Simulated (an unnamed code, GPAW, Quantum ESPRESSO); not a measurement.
## TiAu: 3 runs at one level of theory

```xyz
2
Lattice="2.9865 0.0000 0.0000 -1.4932 2.5864 0.0000 0.0000 0.0000 4.5540" Properties=species:S:1:pos:R:3 pbc="T T T"
Au    0.0000    1.7242    2.2770
Ti    0.0000    0.0000    0.0000
```

Measurements of this composition are mostly on another form, of space group No. 51.

Alike in all runs: task band structure; functional PBEsol; k mesh 10 × 10 × 6; occupations fermi-dirac, width 0.05 eV; no spin polarisation; no spin-orbit coupling. Pressure is positive in compression and, in plane waves, holds the error of the finite cutoff.

```tsv
program and potentials	plane-wave cutoff (eV)	notes	pressure (GPa)
unnamed code, all-electron LAPW, scalar-relativistic	-	-	?
Quantum ESPRESSO, GBRV 1.5 PBEsol	612	-	-7.50
GPAW, PAW data sets generated for this functional	600	-	-6.61
```

**Question.** Estimate from the other rows what the run with the unnamed code, all-electron LAPW, scalar-relativistic gave.

**Answer.** Pressure -7.28 GPa. The other rows, which needn't bracket it: pressure -7.50 to -6.61.

Hardware: 3 runs behind this (inputs of 2 atoms), on 1 to 2 threads or MPI ranks of Arm Neoverse V2 or Intel Xeon Platinum 8488C (Sapphire Rapids). The unnamed code was a development build. The version of Quantum ESPRESSO was 7.5.
